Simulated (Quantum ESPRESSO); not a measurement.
LaSb:

```
CELL_PARAMETERS angstrom
0.00000 3.24500 3.24500
3.24500 0.00000 3.24500
3.24500 3.24500 0.00000
ATOMIC_POSITIONS crystal
La 0.00000 0.00000 0.00000
Sb 0.50000 0.50000 0.50000
```

| Item | Value |
| --- | --- |
| Program | Quantum ESPRESSO 7.5 |
| Task | phonons |
| Functional | PBE |
| Potentials or basis | unnamed-code NC SR PBE |
| Cutoff | 1497 eV |
| Density cutoff | 5987 eV |
| k mesh | 6 × 6 × 6 |
| Occupations | cold, width 0.2 eV |
| Spin | no spin polarisation |
| Mixing beta | 0.5 |
| Most SCF iterations | 120 |
| SCF threshold | 4e-10 Ry |

Problem. Where do the zone-centre optical modes lie?

Solution. T1u at 110 cm⁻¹ (IR).

Optical modes at Γ, degenerate ones joined:
| cm⁻¹ | components | symmetry | active in |
| --- | --- | --- | --- |
| 110 | 3 | T1u | IR |

Caveat: the mesh is thin for the phonons of a metal.

Timing: the PBE phonon run behind this took 6.9 min (wall time) on 4 MPI ranks of Arm Neoverse V1. The host was shared with other jobs, which can slow a run.
